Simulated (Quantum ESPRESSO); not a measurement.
# NiO (Fm-3m) in Quantum ESPRESSO: further runs

The runs below take NiO through single point, with PBE, HSE06.

All numbers are computed with Quantum ESPRESSO 7.5; they aren't measurements. Logs are shortened: lines on timing, memory, paths and dates and some standing lists are left out, and cuts for length are marked.

### 1 The structure

Symmetry: Fm-3m, No. 225, cubic system. Conventional cell: a = 4.183 Å, b = 4.183 Å, c = 4.183 Å, α = 90.00°, β = 90.00°, γ = 90.00°. Ni (site symmetry m-3m) is surrounded by 6 O at 2.09 Å. O (site symmetry m-3m) has 6 Ni at 2.09 Å as nearest neighbours.

### 2 Single point, PBE, collinear spin, ferromagnetic start

Contents of pw.in:

```
&CONTROL
  calculation = 'scf'
  prefix = 'pwscf'
  outdir = './tmp'
  pseudo_dir = './pseudo'
  tprnfor = .true.
  tstress = .true.
  disk_io = 'nowf'
/
&SYSTEM
  ibrav = 0
  nat = 2
  ntyp = 2
  ecutwfc = 88
  nbnd = 22
  occupations = 'smearing'
  smearing = 'fd'
  degauss = 0.00367493
  nspin = 2
  starting_magnetization(1) = 0.0556
  starting_magnetization(2) = 0
/
&ELECTRONS
  conv_thr = 4d-10
  electron_maxstep = 120
  mixing_beta = 0.3
/
ATOMIC_SPECIES
Ni    58.6934 Ni_ONCV_PBE-1.2.upf
O     15.9990 O_ONCV_PBE-1.2.upf
CELL_PARAMETERS angstrom
   0.0000000000    2.0913095100    2.0913095100
   2.0913095100    0.0000000000    2.0913095100
   2.0913095100    2.0913095100    0.0000000000
ATOMIC_POSITIONS crystal
Ni     0.0000000000    0.0000000000    0.0000000000
O      0.5000000000    0.5000000000    0.5000000000
K_POINTS automatic
4 4 4 0 0 0
```

Potentials or basis: SG15 PBE 1.2.

On the command line:

```sh
$ OMP_NUM_THREADS=1 mpirun -n 2 pw.x -nk 2 -in pw.in > pw.out
```

pw.out:

```text
This program is part of the open-source Quantum ESPRESSO suite
     for quantum simulation of materials; please cite
[... 6 lines left out ...]
     using ibrav=0 with symmetry is DISCOURAGED, use correct ibrav instead

     K-points division:     npool     =       2
     Subspace diagonalization in iterative solution of the eigenvalue problem:
     a serial algorithm will be used

     G-vector sticks info
     --------------------
     sticks:   dense  smooth     PW     G-vecs:    dense   smooth      PW
     Sum         757     757    223                13803    13803    2229

     Using Slab Decomposition

     bravais-lattice index     =            0
     lattice parameter (alat)  =       5.5890  a.u.
     unit-cell volume          =     123.4473 (a.u.)^3
     number of atoms/cell      =            2
     number of atomic types    =            2
     number of electrons       =        24.00
     number of Kohn-Sham states=           22
     kinetic-energy cutoff     =      88.0000  Ry
     charge density cutoff     =     352.0000  Ry
     scf convergence threshold =      4.0E-10
     mixing beta               =       0.3000
     number of iterations used =            8  plain     mixing
     Exchange-correlation= PBE
                           (   1   4   3   4   0   0   0)

     celldm(1)=   5.588975  celldm(2)=   0.000000  celldm(3)=   0.000000
     celldm(4)=   0.000000  celldm(5)=   0.000000  celldm(6)=   0.000000

     crystal axes: (cart. coord. in units of alat)
               a(1) = (   0.000000   0.707107   0.707107 )
               a(2) = (   0.707107   0.000000   0.707107 )
               a(3) = (   0.707107   0.707107   0.000000 )

     reciprocal axes: (cart. coord. in units 2 pi/alat)
               b(1) = ( -0.707107  0.707107  0.707107 )
               b(2) = (  0.707107 -0.707107  0.707107 )
               b(3) = (  0.707107  0.707107 -0.707107 )

     PseudoPot. # 1 for Ni read from file:
     Ni_ONCV_PBE-1.2.upf
     Pseudo is Norm-conserving, Zval = 18.0
     Generated using ONCVPSP code by D. R. Hamann
     Using radial grid of  602 points,  6 beta functions with:
                l(1) =   0
                l(2) =   0
                l(3) =   1
                l(4) =   1
                l(5) =   2
                l(6) =   2

     PseudoPot. # 2 for O  read from file:
     O_ONCV_PBE-1.2.upf
     Pseudo is Norm-conserving, Zval =  6.0
     Generated using ONCVPSP code by D. R. Hamann
     Using radial grid of  602 points,  4 beta functions with:
                l(1) =   0
                l(2) =   0
                l(3) =   1
                l(4) =   1

     atomic species   valence    mass     pseudopotential
     Ni               18.00    58.69340     Ni( 1.00)
     O                 6.00    15.99900     O ( 1.00)

     Starting magnetic structure
     atomic species   magnetization
     Ni              0.056
     O               0.000

     48 Sym. Ops., with inversion, found

   Cartesian axes

     site n.     atom                  positions (alat units)
         1        Ni     tau(   1) = (   0.0000000   0.0000000   0.0000000  )
         2        O      tau(   2) = (   0.7071068   0.7071068   0.7071068  )

     number of k points=     8  Fermi-Dirac smearing, width (Ry)=  0.0037
                       cart. coord. in units 2pi/alat
        k(    1) = (   0.0000000   0.0000000   0.0000000), wk =   0.0156250
        k(    2) = (   0.1767767   0.1767767  -0.1767767), wk =   0.1250000
        k(    3) = (  -0.3535534  -0.3535534   0.3535534), wk =   0.0625000
        k(    4) = (   0.3535534   0.0000000   0.0000000), wk =   0.0937500
        k(    5) = (  -0.1767767  -0.5303301   0.5303301), wk =   0.3750000
        k(    6) = (   0.0000000  -0.3535534   0.3535534), wk =   0.1875000
        k(    7) = (  -0.7071068   0.0000000   0.0000000), wk =   0.0468750
        k(    8) = (  -0.7071068   0.3535534   0.0000000), wk =   0.0937500

     Dense  grid:    13803 G-vectors     FFT dimensions: (  36,  36,  36)

     Generating pointlists ...
     new r_m :   0.2917 (alat units)  1.6302 (a.u.) for type    1
     new r_m :   0.2917 (alat units)  1.6302 (a.u.) for type    2

     Initial potential from superposition of free atoms

     starting charge      23.9676, renormalised to      24.0000
     Starting wfcs are random

     Self-consistent Calculation

     iteration #  1     ecut=    88.00 Ry     beta= 0.30
     Davidson diagonalization with overlap
     ethr =  1.00E-02,  avg # of iterations =  8.6

     Threshold (ethr) on eigenvalues was too large:
     Diagonalizing with lowered threshold

     Davidson diagonalization with overlap
     ethr =  6.43E-04,  avg # of iterations =  2.1

     total energy              =    -340.16430198 Ry
     estimated scf accuracy    <       0.15544288 Ry

     total magnetization       =     1.29 Bohr mag/cell
     absolute magnetization    =     1.29 Bohr mag/cell

     iteration #  2     ecut=    88.00 Ry     beta= 0.30
     Davidson diagonalization with overlap
     ethr =  6.48E-04,  avg # of iterations =  1.1

     total energy              =    -340.17806505 Ry
     estimated scf accuracy    <       0.04141801 Ry

     total magnetization       =     1.10 Bohr mag/cell
     absolute magnetization    =     1.10 Bohr mag/cell

     iteration #  3     ecut=    88.00 Ry     beta= 0.30
     Davidson diagonalization with overlap
     ethr =  1.73E-04,  avg # of iterations =  1.3

     total energy              =    -340.18628995 Ry
     estimated scf accuracy    <       0.02149373 Ry

     total magnetization       =     1.35 Bohr mag/cell
     absolute magnetization    =     1.35 Bohr mag/cell

     iteration #  4     ecut=    88.00 Ry     beta= 0.30
     Davidson diagonalization with overlap
     ethr =  8.96E-05,  avg # of iterations =  1.9

     total energy              =    -340.19016565 Ry
     estimated scf accuracy    <       0.00424139 Ry

     total magnetization       =     1.37 Bohr mag/cell
     absolute magnetization    =     1.37 Bohr mag/cell

     iteration #  5     ecut=    88.00 Ry     beta= 0.30
     Davidson diagonalization with overlap
     ethr =  1.77E-05,  avg # of iterations =  2.7

     total energy              =    -340.19076443 Ry
     estimated scf accuracy    <       0.00009096 Ry
[... 38 lines left out ...]
     total energy              =    -340.19082446 Ry
     estimated scf accuracy    <       0.00000012 Ry

     total magnetization       =     1.38 Bohr mag/cell
     absolute magnetization    =     1.38 Bohr mag/cell

     iteration # 10     ecut=    88.00 Ry     beta= 0.30
     Davidson diagonalization with overlap
     ethr =  4.84E-10,  avg # of iterations =  2.0

     total energy              =    -340.19082449 Ry
     estimated scf accuracy    <       0.00000005 Ry

     total magnetization       =     1.38 Bohr mag/cell
     absolute magnetization    =     1.38 Bohr mag/cell

     iteration # 11     ecut=    88.00 Ry     beta= 0.30
     Davidson diagonalization with overlap
     ethr =  2.10E-10,  avg # of iterations =  1.1

     total energy              =    -340.19082449 Ry
     estimated scf accuracy    <          4.5E-09 Ry

     total magnetization       =     1.38 Bohr mag/cell
     absolute magnetization    =     1.38 Bohr mag/cell

     iteration # 12     ecut=    88.00 Ry     beta= 0.30
     Davidson diagonalization with overlap
     ethr =  1.87E-11,  avg # of iterations =  2.0

     Magnetic moment per site  (integrated on atomic sphere of radius R)
     atom   1 (R=0.292)  charge= 15.7205  magn=  1.1261
     atom   2 (R=0.292)  charge=  5.6581  magn=  0.2048

     End of self-consistent calculation

 ------ SPIN UP ------------

          k = 0.0000 0.0000 0.0000 (  1759 PWs)   bands (ev):

   -88.4585 -49.0023 -49.0023 -49.0023  -4.9975  12.2933  12.2933  12.2933
    12.5278  12.5278  12.9772  12.9772  12.9772  16.9608  33.3596  34.3242
    34.3242  34.3242  37.7475  37.7475  37.7475  41.1744

          k = 0.1768 0.1768-0.1768 (  1733 PWs)   bands (ev):

   -88.4571 -49.0174 -49.0044 -49.0044  -4.3814   9.2329  10.3634  10.3634
    13.2874  13.2874  13.6252  14.7185  14.7185  19.6405  27.6281  31.7842
    31.7842  35.8606  37.6258  37.6258  43.6032  46.2144

          k =-0.3536-0.3536 0.3536 (  1718 PWs)   bands (ev):

   -88.4558 -49.0324 -49.0065 -49.0065  -3.6485   7.2109   9.5568   9.5568
    13.6803  13.6803  14.1706  15.7650  15.7650  21.0527  25.3134  29.5233
    29.5233  36.7140  41.0309  41.0309  42.0978  44.2953

          k = 0.3536 0.0000 0.0000 (  1716 PWs)   bands (ev):

   -88.4567 -49.0163 -49.0081 -49.0081  -4.2539   8.7926  11.2447  11.2447
    12.5292  12.6975  13.9814  14.0170  14.0170  20.7355  28.5790  29.0038
    31.9522  31.9522  42.6459  43.3460  44.6151  44.6151

          k =-0.1768-0.5303 0.5303 (  1722 PWs)   bands (ev):

   -88.4553 -49.0271 -49.0143 -49.0102  -3.6339   8.2140   9.5182  10.0791
    13.0820  13.7470  14.0621  14.4319  14.5605  22.8880  25.1857  27.0650
    30.9065  34.5224  42.0465  43.6705  44.5720  46.1852

          k = 0.0000-0.3536 0.3536 (  1718 PWs)   bands (ev):

   -88.4558 -49.0238 -49.0150 -49.0065  -3.7763   8.1624   9.6736   9.8555
    13.2621  13.5302  14.1013  14.1136  15.6354  22.3891  26.3901  26.5099
    30.8268  37.2017  38.7844  40.7192  44.7488  47.0854

          k =-0.7071 0.0000 0.0000 (  1724 PWs)   bands (ev):

   -88.4549 -49.0300 -49.0139 -49.0139  -3.6067   8.4722  11.0256  11.0256
    12.0949  12.8697  13.4046  13.9900  13.9900  21.6547  25.9011  27.6853
    32.0001  32.0001  43.7469  47.4134  47.7037  48.0350

          k =-0.7071 0.3536 0.0000 (  1744 PWs)   bands (ev):

   -88.4549 -49.0219 -49.0219 -49.0140  -3.4966   9.2399   9.2399   9.4182
    13.2730  13.6885  13.6885  13.9906  14.3305  23.9270  26.0587  26.0587
    28.8749  37.5471  37.5471  45.4655  46.7333  48.1768

 ------ SPIN DOWN ----------

          k = 0.0000 0.0000 0.0000 (  1759 PWs)   bands (ev):

   -87.5057 -47.7442 -47.7442 -47.7442  -4.6715  12.6743  12.6743  12.6743
    13.6370  13.6370  13.6370  14.5660  14.5660  17.2292  33.3237  34.4862
    34.4862  34.4862  38.1086  38.1086  38.1086  41.6495

          k = 0.1768 0.1768-0.1768 (  1733 PWs)   bands (ev):

   -87.5043 -47.7601 -47.7464 -47.7464  -4.0407   9.5630  11.2188  11.2188
    14.0919  14.0919  14.2652  16.2009  16.2009  19.9335  27.8377  32.0363
    32.0363  36.0545  37.8725  37.8725  43.7441  46.6650

          k =-0.3536-0.3536 0.3536 (  1718 PWs)   bands (ev):

   -87.5030 -47.7760 -47.7486 -47.7486  -3.2865   7.4931  10.4241  10.4241
    14.4953  14.4953  14.8522  17.3083  17.3083  21.1922  25.7140  29.7360
    29.7360  36.9365  41.2890  41.2890  42.2749  44.5046

          k = 0.3536 0.0000 0.0000 (  1716 PWs)   bands (ev):

   -87.5039 -47.7590 -47.7503 -47.7503  -3.9037   9.3655  11.6344  11.6344
    13.1455  14.6885  14.6885  14.7689  15.7065  21.1830  28.8728  29.1515
    32.1925  32.1925  43.0561  43.3694  44.9078  44.9078

          k =-0.1768-0.5303 0.5303 (  1722 PWs)   bands (ev):

   -87.5025 -47.7704 -47.7569 -47.7525  -3.2564   8.5231  10.0677  10.8143
    13.8295  14.6073  14.7790  16.1544  16.1549  23.2113  25.4786  27.2995
    31.1730  34.7587  42.2269  43.9146  44.8013  46.4947

          k = 0.0000-0.3536 0.3536 (  1718 PWs)   bands (ev):

   -87.5030 -47.7669 -47.7576 -47.7486  -3.4116   8.5636  10.2017  10.5746
    14.2247  14.5943  14.7534  15.4409  17.2532  22.7004  26.6987  26.7227
    31.1060  37.3214  39.0336  40.9566  44.9523  47.4766

          k =-0.7071 0.0000 0.0000 (  1724 PWs)   bands (ev):

   -87.5020 -47.7735 -47.7563 -47.7563  -3.2119   8.7319  11.3678  11.3678
    12.6721  14.7124  14.7124  14.9756  15.4895  21.9900  26.1845  27.8865
    32.3010  32.3010  44.2326  47.4959  48.1120  48.1165

          k =-0.7071 0.3536 0.0000 (  1744 PWs)   bands (ev):

   -87.5020 -47.7649 -47.7649 -47.7565  -3.1059   9.5432   9.5432  10.0766
    14.3489  14.3489  14.7131  15.3649  16.1230  24.3308  26.3085  26.3085
    29.1389  37.7406  37.7406  45.9586  47.1151  48.2374

     the Fermi energy is    15.4085 ev

!    total energy              =    -340.19082449 Ry
     estimated scf accuracy    <          2.3E-10 Ry
     smearing contrib. (-TS)   =      -0.00077956 Ry
     internal energy E=F+TS    =    -340.19004493 Ry

     The total energy is F=E-TS. E is the sum of the following terms:
     one-electron contribution =    -154.97366444 Ry
     hartree contribution      =      90.68152061 Ry
     xc contribution           =     -37.29319558 Ry
     ewald contribution        =    -238.60470552 Ry

     total magnetization       =     1.38 Bohr mag/cell
     absolute magnetization    =     1.38 Bohr mag/cell

     convergence has been achieved in  12 iterations

     Forces acting on atoms (cartesian axes, Ry/au):

     atom    1 type  1   force =    -0.00000000   -0.00000000    0.00000000
     atom    2 type  2   force =     0.00000000    0.00000000   -0.00000000

     Total force =     0.000000     Total SCF correction =     0.000000

     Computing stress (Cartesian axis) and pressure

          total   stress  (Ry/bohr**3)                   (kbar)     P=        2.91
   0.00001979  -0.00000000  -0.00000000            2.91       -0.00       -0.00
  -0.00000000   0.00001979  -0.00000000           -0.00        2.91       -0.00
  -0.00000000  -0.00000000   0.00001979           -0.00       -0.00        2.91

=------------------------------------------------------------------------------=
   JOB DONE.
=------------------------------------------------------------------------------=
```

It took 8.1 s on 2 MPI ranks of Arm Neoverse V1, shared host; peak memory 0.14 GiB.

Results:

```yaml
Free_energy: -4628.5320 eV
Pressure: 0.3 GPa
Band_gap_on_the_k_mesh: none (metal or under the smearing width)
Net_moment: 1.38 μB per cell
Absolute_moment: 1.38 μB per cell
Site_moments: Ni +1.13; O +0.20 μB
Valence_electrons_inside_the_program's_atomic_spheres: Ni 15.72; O 5.66
```

Levels at points of the mesh, in eV from the Fermi level:
Spin up:
| k point | band 9 | band 10 | band 11 | band 12 | band 13 | band 14 | band 15 | band 16 | band 17 | band 18 |
| --- | --- | --- | --- | --- | --- | --- | --- | --- | --- | --- |
| (0.00, 0.00, 0.00) | -2.88 | -2.88 | -2.43 | -2.43 | -2.43 | 1.55 | 17.95 | 18.92 | 18.92 | 18.92 |
| (0.00, 0.00, -0.50) | -1.73 | -1.73 | -1.24 | 0.36 | 0.36 | 5.64 | 9.90 | 14.11 | 14.11 | 21.31 |
| (0.00, -0.50, -0.50) | -3.31 | -2.54 | -2.00 | -1.42 | -1.42 | 6.25 | 10.49 | 12.28 | 16.59 | 16.59 |
Spin down:
```
             k point  band 9  band 10  band 11  band 12  band 13  band 14
  (0.00, 0.00, 0.00)   -1.77    -1.77    -1.77    -0.84    -0.84     1.82
 (0.00, 0.00, -0.50)   -0.91    -0.91    -0.56     1.90     1.90     5.78
(0.00, -0.50, -0.50)   -2.74    -0.70    -0.70    -0.43     0.08     6.58
```

Caveat: the k mesh is coarse (spacing up to 0.65 Å⁻¹), so the values aren't converged; a cell with one magnetic atom can't hold antiferromagnetic order, which such compounds often take; semilocal functionals often make such compounds metallic where correlation or magnetic order opens a gap, which also shifts bond lengths. With open d or f shells a metallic result of PBE can be an artefact of self-interaction; +U or a hybrid may open a gap.

(Part 1 of 2 ends here.)
